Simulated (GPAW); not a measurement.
# AlRh (Pm-3m) in GPAW: convergence with plane-wave cutoff (eV)

Aim: find how far plane-wave cutoff (eV) must go before the results for AlRh settle, at r2SCAN. This setting moves, with any that are tied to it; all else stays.

All numbers are computed with GPAW 26.7.0; they aren't measurements. Logs are shortened: lines on timing, memory, paths and dates and some standing lists are left out, and cuts for length are marked. The log counts tension as positive stress, the text compression.

**1. The structure**

Symmetry: Pm-3m, No. 221, cubic system. Conventional cell: a = 2.977 Å, b = 2.977 Å, c = 2.977 Å, α = 90.00°, β = 90.00°, γ = 90.00°. Rh (site symmetry m-3m) has 8 Al at 2.58 Å as nearest neighbours. Around Al (site symmetry m-3m) lie 8 Rh at 2.58 Å.

The cell comes from a database or a generator and needn't be the stable form of this composition.

**2. With plane-wave cutoff (eV) 200**

The input, run.py:

```python
from ase import Atoms
from ase.dft.bandgap import bandgap
from ase.io import write
from ase.units import GPa
from gpaw import GPAW, PW

atoms = Atoms(['Rh', 'Al'],
              cell=[[2.97732247, 0.0, 0.0],
                    [0.0, 2.97732247, 0.0],
                    [0.0, 0.0, 2.97732247]],
              scaled_positions=[[0.5, 0.5, 0.5],
                                [0.0, 0.0, 0.0]],
              pbc=True)

calc = GPAW(mode=PW(200),
            xc='MGGA_X_R2SCAN+MGGA_C_R2SCAN',
            kpts={'size': (9, 9, 9), 'gamma': True},
            occupations={'name': 'fermi-dirac', 'width': 0.05},
            nbands=19,
            convergence={'density': 1e-05, 'energy': 1e-05},
            maxiter=100,
            txt='gpaw.txt')
atoms.calc = calc
energy = atoms.get_potential_energy()
forces = atoms.get_forces()
stress = atoms.get_stress()
calc.write('gs.gpw')
write('result.traj', atoms)
print(f'Energy: {energy:.6f} eV')
print('Forces (eV/A):')
print(forces.round(4))
print('Stress (GPa):', (stress / GPa).round(3))
print('Fermi level:', round(calc.get_fermi_level(), 4), 'eV')
print(f'Gap: {bandgap(calc)[0]:.4f} eV, direct: {bandgap(calc, direct=True)[0]:.4f} eV')
```

Potentials or basis: GPAW PAW data sets (gpaw-data 1.2.1), pw.

Command:

```bash
$ OMP_NUM_THREADS=1 python run.py
```

gpaw.txt:

```text
__  _  _
 | _ |_)|_||  |
 |__||  | ||/\| - 26.7.0

Input parameters:
  mode=PW(ecut=200.0),
  convergence={'density': 1e-05, 'energy': 1e-05},
  kpts=MonkhorstPack(size=(9, 9, 9), gamma=True),
  maxiter=100,
  nbands=19,
  occupations=Occupations(name='fermi-dirac', width=0.05),
  xc=XC(name='MGGA_X_R2SCAN+MGGA_C_R2SCAN')

Diagonalizing LCAO Hamiltonian
Converting LCAO to pw mode
   .------.
  /|      |
 * |      |
 | |  Rh  |
 | .------.
 |/      /
 Al-----*

Atoms  # Å, Bohr magnetons
|   | symbol |        x |        y |        z |    initial magnetic moments |
|---|--------|----------|----------|----------|-----------------------------|
| 0 |     Rh | 1.488661 | 1.488661 | 1.488661 | ( 0.0000,  0.0000,  0.0000) |
| 1 |     Al | 0.000000 | 0.000000 | 0.000000 | ( 0.0000,  0.0000,  0.0000) |

Unit cell  # Å
| periodic |        x |        y |        z |  lengths |    angles |
|----------|----------|----------|----------|----------|-----------|
|      yes | 2.977322 | 0.000000 | 0.000000 | 2.977322 | 90.000000 |
|      yes | 0.000000 | 2.977322 | 0.000000 | 2.977322 | 90.000000 |
|      yes | 0.000000 | 0.000000 | 2.977322 | 2.977322 | 90.000000 |

Number of symmetries: 48
Symmetry operations  # r_c * U_cc + t_c -> r_c
|    | kind |            matrix            |
|----|------|------------------------------|
|  0 |  E   |  1, 0, 0,  0, 1, 0,  0, 0, 1 |
|  1 |  σ   |  1, 0, 0,  0, 1, 0,  0, 0,-1 |
|  2 |  σ   |  1, 0, 0,  0, 0, 1,  0, 1, 0 |
|  3 |  C4  |  1, 0, 0,  0, 0, 1,  0,-1, 0 |
|  4 |  C4  |  1, 0, 0,  0, 0,-1,  0, 1, 0 |
|  5 |  σ   |  1, 0, 0,  0, 0,-1,  0,-1, 0 |
|  6 |  σ   |  1, 0, 0,  0,-1, 0,  0, 0, 1 |
|  7 |  C2  |  1, 0, 0,  0,-1, 0,  0, 0,-1 |
|  8 |  σ   |  0, 1, 0,  1, 0, 0,  0, 0, 1 |
|  9 |  C2  |  0, 1, 0,  1, 0, 0,  0, 0,-1 |
| 10 |  C3  |  0, 1, 0,  0, 0, 1,  1, 0, 0 |
| 11 |  S6  |  0, 1, 0,  0, 0, 1, -1, 0, 0 |
| 12 |  S6  |  0, 1, 0,  0, 0,-1,  1, 0, 0 |
| 13 |  C3  |  0, 1, 0,  0, 0,-1, -1, 0, 0 |
| 14 |  C4  |  0, 1, 0, -1, 0, 0,  0, 0, 1 |
| 15 |  S4  |  0, 1, 0, -1, 0, 0,  0, 0,-1 |
| 16 |  C3  |  0, 0, 1,  1, 0, 0,  0, 1, 0 |
| 17 |  S6  |  0, 0, 1,  1, 0, 0,  0,-1, 0 |
| 18 |  σ   |  0, 0, 1,  0, 1, 0,  1, 0, 0 |
| 19 |  C4  |  0, 0, 1,  0, 1, 0, -1, 0, 0 |
| 20 |  C2  |  0, 0, 1,  0,-1, 0,  1, 0, 0 |
| 21 |  S4  |  0, 0, 1,  0,-1, 0, -1, 0, 0 |
| 22 |  S6  |  0, 0, 1, -1, 0, 0,  0, 1, 0 |
| 23 |  C3  |  0, 0, 1, -1, 0, 0,  0,-1, 0 |
| 24 |  S6  |  0, 0,-1,  1, 0, 0,  0, 1, 0 |
| 25 |  C3  |  0, 0,-1,  1, 0, 0,  0,-1, 0 |
| 26 |  C4  |  0, 0,-1,  0, 1, 0,  1, 0, 0 |
| 27 |  σ   |  0, 0,-1,  0, 1, 0, -1, 0, 0 |
| 28 |  S4  |  0, 0,-1,  0,-1, 0,  1, 0, 0 |
| 29 |  C2  |  0, 0,-1,  0,-1, 0, -1, 0, 0 |
| 30 |  C3  |  0, 0,-1, -1, 0, 0,  0, 1, 0 |
| 31 |  S6  |  0, 0,-1, -1, 0, 0,  0,-1, 0 |
| 32 |  C4  |  0,-1, 0,  1, 0, 0,  0, 0, 1 |
| 33 |  S4  |  0,-1, 0,  1, 0, 0,  0, 0,-1 |
| 34 |  S6  |  0,-1, 0,  0, 0, 1,  1, 0, 0 |
| 35 |  C3  |  0,-1, 0,  0, 0, 1, -1, 0, 0 |
| 36 |  C3  |  0,-1, 0,  0, 0,-1,  1, 0, 0 |
| 37 |  S6  |  0,-1, 0,  0, 0,-1, -1, 0, 0 |
| 38 |  σ   |  0,-1, 0, -1, 0, 0,  0, 0, 1 |
| 39 |  C2  |  0,-1, 0, -1, 0, 0,  0, 0,-1 |
| 40 |  σ   | -1, 0, 0,  0, 1, 0,  0, 0, 1 |
| 41 |  C2  | -1, 0, 0,  0, 1, 0,  0, 0,-1 |
| 42 |  C2  | -1, 0, 0,  0, 0, 1,  0, 1, 0 |
| 43 |  S4  | -1, 0, 0,  0, 0, 1,  0,-1, 0 |
| 44 |  S4  | -1, 0, 0,  0, 0,-1,  0, 1, 0 |
| 45 |  C2  | -1, 0, 0,  0, 0,-1,  0,-1, 0 |
| 46 |  C2  | -1, 0, 0,  0,-1, 0,  0, 0, 1 |
| 47 |  i   | -1, 0, 0,  0,-1, 0,  0, 0,-1 |

BZ-sampling:
  Number of BZ points: 729
  Number of IBZ points: 35

  Monkhorst-Pack size: [9, 9, 9]
  Monkhorst-Pack shift: [0, 0, 0]

K-points  # in reciprocal-cell coordinates
|     |                                coordinates |     weight |
|-----|--------------------------------------------|------------|
|   0 | (  0.00000000,   0.00000000,   0.00000000) | 0.00137174 |
|   1 | (  0.11111111,   0.00000000,   0.00000000) | 0.00823045 |
|   2 | (  0.11111111,   0.11111111,   0.00000000) | 0.01646091 |
|   3 | (  0.11111111,   0.11111111,   0.11111111) | 0.01097394 |
|   4 | (  0.22222222,   0.00000000,   0.00000000) | 0.00823045 |
|   5 | (  0.22222222,   0.11111111,   0.00000000) | 0.03292181 |
|   6 | (  0.22222222,   0.11111111,   0.11111111) | 0.03292181 |
|   7 | (  0.22222222,   0.22222222,   0.00000000) | 0.01646091 |
|   8 | (  0.22222222,   0.22222222,   0.11111111) | 0.03292181 |
|   9 | (  0.22222222,   0.22222222,   0.22222222) | 0.01097394 |
| ... |                                            |            |
|  34 | (  0.44444444,   0.44444444,   0.44444444) | 0.01097394 |

Plane wave coefficients: 176
Cutoff: 200.0 eV

Spin-components: 1 (collinear spins)
Bands:           19
Projectors:      11
Spin-degeneracy: 2
Datatype:        complex128

Parallelization:
  kpt:    1
  domain: 1
  band:   1

Density:
  Valence electrons: 18.0
  Components: 1
  Grid points: [10 10 10]
  Charge: 0.0  # |e|

Potential:
  Grid points: [10 10 10]

species:
  Rh:
    name:    Rhodium
    Z:       45.0
    valence: 15
    core:    30
    charge:  0.0  # [|e|]
    compensation charges:
      type: gauss
      rc: 0.38  # [Å]
      lmax: 2
    cutoffs:
      filter: 2.48  # [Å]
      core: 2.35  # [Å]
    projectors
    | kind |    occ | energy [eV] | rcut [Å] |
    |------|--------|-------------|----------|
    |   5s |  1.000 |      -4.297 |    1.270 |
    |   4p |  6.000 |     -50.429 |    1.381 |
    |   5p |  0.000 |      -0.852 |    1.381 |
    |   4d |  8.000 |      -5.942 |    1.244 |
    |    s |        |      22.915 |    1.270 |
    |    d |        |      21.270 |    1.244 |

    Using partial waves for Rh as LCAO basis

  Al:
    name:    Aluminium
    Z:       13.0
    valence: 3
    core:    10
    charge:  0.0  # [|e|]
    compensation charges:
      type: gauss
      rc: 0.34  # [Å]
      lmax: 2
    cutoffs:
      filter: 1.91  # [Å]
      core: 2.36  # [Å]
    projectors
    | kind |    occ | energy [eV] | rcut [Å] |
    |------|--------|-------------|----------|
    |   3s |  2.000 |      -7.753 |    1.085 |
    |   3p |  1.000 |      -2.712 |    1.085 |
    |    s |        |      19.459 |    1.085 |
    |    p |        |      24.499 |    1.085 |
    |    d |        |       0.000 |    1.085 |

    Using partial waves for Al as LCAO basis

Reference energy: -136738.070265  # eV

eigensolver:
  PPCG
  Converge bands: occupied
  niter=2

density mixing:
  MSR1-Mixer
  Pratt-step length: 0.05
  Maximum mixing coefficient: 0.75
  Old densities: 10
  SVD Regularization: 0.005
  Good broyden scale: 1.0
  Trust region scale: 1.0
  Backstep threshold: 4.0
  History deletion threshold: 6.0
  Fourier metric: weight=20.0, sigma=0.015

occupation numbers:
  Fermi-Dirac:
    width: 0.0500  # eV

poisson solver:
  ecut: 1600.0  # eV

xc functional:
  name: MGGA_X_R2SCAN+MGGA_C_R2SCAN with 2 nearest neighbor stencil

convergence criteria:
- Maximum integral of absolute [dens]ity change: 1e-05 electrons / valence electron
- Maximum [total energy] change in last 3 cyles: 1e-05 eV / valence electron
- Maximum integral of absolute [eigenst]ate change: 4e-08 eV^2 / valence electron
maximum number of iterations: 100

SCF iterations
|iter     | |      energy | eigst |  dens |
|---------|-|-------------|-------|-------|
|iter:   1| |  -31.684720 | +0.13 |       |
|iter:   2| |  -28.389631 | -2.10 | -1.03 |
|iter:   3| |  -28.113644 | -2.55 | -1.11 |
|iter:   4| |  -28.088221 | -2.76 | -1.42 |
|iter:   5| |  -28.090979 | -3.04 | -1.79 |
|iter:   6| |  -28.091106 | -4.85 | -2.86 |
|iter:   7| |  -28.091167 | -5.30 | -3.21 |
|iter:   8| |  -28.091167c| -7.09 | -4.14 |
|iter:   9| |  -28.091167c| -7.75c| -4.82 |
|iter:  10| |  -28.091167c| -8.23c| -5.24c|

Converged in 10 steps
Energy contributions relative to reference atoms: (reference = -136738.070265)

Energy contributions:
  Kinetic:           2.708311
  Coulomb:          -2.808999
  Zero:              0.857482
  External:          0.000000
  Xc:              -28.846914
  Entropy:          -0.002092
  Spinorbit:         0.000000
  ----------------------------
  Free energy:     -28.092213
  Extrapolated:    -28.091167

dipole moment: (-5.069004, -5.069004, -5.069004)  # |e|*Ang

Fermi level: 11.040
Eigenvalues  # (at kpt = [0.000, 0.000, 0.000])
| band index |      eig [eV] | occ [0-2] |
|------------|---------------|-----------|
|          0 |       -37.198 |     2.000 |
|          1 |       -37.198 |     2.000 |
|          2 |       -37.198 |     2.000 |
|          3 |        -0.380 |     2.000 |
|          4 |         5.877 |     2.000 |
|          5 |         5.877 |     2.000 |
[... 9 lines left out ...]
|         15 |        31.751 |     0.000 |
|         16 |        31.763 |     0.000 |
|        ... |               |           |
|         18 |        32.944 |     0.000 |

No gap
No difference between direct/indirect transitions

Forces  # eV/Ang
|        x |       y |       z |
|----------|---------|---------|
| -0.00000 | 0.00000 | 0.00000 |  # Rh   0
|  0.00000 | 0.00000 | 0.00000 |  # Al   1

Stress tensor  # eV/Ang^3
|        x |        y |        z |
|----------|----------|----------|
| 0.003631 | 0.000000 | 0.000000 |
| 0.000000 | 0.003631 | 0.000000 |
| 0.000000 | 0.000000 | 0.003631 |

# Writing to gs.gpw (mode='')
```

Wall time 8.9 s (1 thread of Arm Neoverse V2, shared host); peak memory 0.23 GiB.

What came out:

```
Free energy            : -28.0922 eV
Pressure               : -0.6 GPa
Band gap on the k mesh : none (metal or under the smearing width)
```

**3. With plane-wave cutoff (eV) 250**

run.py: that of step 2 with these lines changed.

```diff
@@ -14,3 +14,3 @@
 
-calc = GPAW(mode=PW(200),
+calc = GPAW(mode=PW(250),
             xc='MGGA_X_R2SCAN+MGGA_C_R2SCAN',
```

Potentials or basis: GPAW PAW data sets (gpaw-data 1.2.1), pw.

Command:

```bash
$ OMP_NUM_THREADS=1 python run.py
```

Run time: 9.7 s. Hardware: 1 thread of Arm Neoverse V2, shared host; peak memory 0.24 GiB.

What came out:

```yaml
Free_energy: -28.2370 eV
Pressure: -0.5 GPa
Band_gap_on_the_k_mesh: none (metal or under the smearing width)
```

**4. With plane-wave cutoff (eV) 300**

run.py: that of step 3 with these lines changed.

```diff
@@ -14,3 +14,3 @@
 
-calc = GPAW(mode=PW(250),
+calc = GPAW(mode=PW(300),
             xc='MGGA_X_R2SCAN+MGGA_C_R2SCAN',
```

Command:

```bash
$ OMP_NUM_THREADS=1 python run.py
```

It took 10 s on 1 thread of Arm Neoverse V2, shared host; peak memory 0.24 GiB.

What came out:

```yaml
Free_energy: -28.4476 eV
Pressure: -2.4 GPa
Band_gap_on_the_k_mesh: none (metal or under the smearing width)
```

**5. With plane-wave cutoff (eV) 350**

run.py: that of step 4 with these lines changed.

```diff
@@ -14,3 +14,3 @@
 
-calc = GPAW(mode=PW(300),
+calc = GPAW(mode=PW(350),
             xc='MGGA_X_R2SCAN+MGGA_C_R2SCAN',
```

Command:

```bash
$ OMP_NUM_THREADS=1 python run.py
```

Run time: 13 s. Hardware: 1 thread of Arm Neoverse V2, shared host; peak memory 0.24 GiB.

Results:

| Item | Value |
| --- | --- |
| Free energy | -28.6114 eV |
| Pressure | -1.0 GPa |
| Band gap on the k mesh | none (metal or under the smearing width) |

**6. With plane-wave cutoff (eV) 400**

run.py: that of step 5 with these lines changed.

```diff
@@ -14,3 +14,3 @@
 
-calc = GPAW(mode=PW(350),
+calc = GPAW(mode=PW(400),
             xc='MGGA_X_R2SCAN+MGGA_C_R2SCAN',
```

Potentials or basis: GPAW PAW data sets (gpaw-data 1.2.1), pw.

Command:

```bash
$ OMP_NUM_THREADS=1 python run.py
```

Run time: 14 s. Hardware: 1 thread of Arm Neoverse V2, shared host; peak memory 0.25 GiB.

What came out:

```yaml
Free_energy: -28.6933 eV
Pressure: 1.0 GPa
Band_gap_on_the_k_mesh: none (metal or under the smearing width)
```

**7. With plane-wave cutoff (eV) 500**

run.py: that of step 6 with these lines changed.

```diff
@@ -14,3 +14,3 @@
 
-calc = GPAW(mode=PW(400),
+calc = GPAW(mode=PW(500),
             xc='MGGA_X_R2SCAN+MGGA_C_R2SCAN',
```

Command:

```bash
$ OMP_NUM_THREADS=1 python run.py
```

It took 16 s on 1 thread of Arm Neoverse V2, shared host; peak memory 0.25 GiB.

It converged, with:

```
Free energy            : -28.7301 eV
Pressure               : 2.5 GPa
Band gap on the k mesh : none (metal or under the smearing width)
```

**8. With plane-wave cutoff (eV) 600**

run.py: that of step 7 with these lines changed.

```diff
@@ -14,3 +14,3 @@
 
-calc = GPAW(mode=PW(500),
+calc = GPAW(mode=PW(600),
             xc='MGGA_X_R2SCAN+MGGA_C_R2SCAN',
```

Command:

```bash
$ OMP_NUM_THREADS=1 python run.py
```

Run time: 30 s. Hardware: 1 thread of Arm Neoverse V2, shared host; peak memory 0.26 GiB.

Results (log left out):

- Free energy: -28.7332 eV
- Pressure: 2.6 GPa
- Band gap on the k mesh: none (metal or under the smearing width)

**9. With plane-wave cutoff (eV) 800**

run.py: that of step 8 with these lines changed.

```diff
@@ -14,3 +14,3 @@
 
-calc = GPAW(mode=PW(600),
+calc = GPAW(mode=PW(800),
             xc='MGGA_X_R2SCAN+MGGA_C_R2SCAN',
```

Potentials or basis: GPAW PAW data sets (gpaw-data 1.2.1), pw.

Command:

```bash
$ OMP_NUM_THREADS=1 python run.py
```

Run time: 27 s. Hardware: 1 thread of Arm Neoverse V2, shared host; peak memory 0.27 GiB.

Results (log left out):

| Quantity | Value |
| --- | --- |
| Free energy | -28.7345 eV |
| Pressure | 2.6 GPa |
| Band gap on the k mesh | none (metal or under the smearing width) |

**10. With plane-wave cutoff (eV) 1000**

run.py: that of step 9 with these lines changed.

```diff
@@ -14,3 +14,3 @@
 
-calc = GPAW(mode=PW(800),
+calc = GPAW(mode=PW(1000),
             xc='MGGA_X_R2SCAN+MGGA_C_R2SCAN',
```

Command:

```bash
$ OMP_NUM_THREADS=1 python run.py
```

Run time: 58 s. Hardware: 1 thread of Arm Neoverse V2, shared host; peak memory 0.3 GiB.

The run converged. Its results:

```yaml
Free_energy: -28.7348 eV
Pressure: 2.6 GPa
Band_gap_on_the_k_mesh: none (metal or under the smearing width)
```

**11. Result**

```csv
plane-wave cutoff (eV),"energy less the tightest run, at zero smearing (meV/atom)",pressure (GPa),SCF cycles,CPU time (s),peak memory (GiB)
200,321.29,-0.58,10,8.9,0.23
250,248.93,-0.49,10,9.7,0.24
300,143.63,-2.36,10,10,0.24
350,61.72,-0.98,10,13,0.24
400,20.79,0.96,10,14,0.25
500,2.35,2.47,10,16,0.25
600,0.81,2.60,10,30,0.26
800,0.17,2.63,10,27,0.27
1000,0.00,2.64,10,58,0.3
```

Against the tightest run, the energy stays within 1 meV/atom from 600 on; the pressure stays within 0.1 GPa from 600 on. The tightest run that finished is the yardstick and may itself not be fully converged.

Caveats: the PAW data sets were made with another functional, which shifts forces and pressure a little.
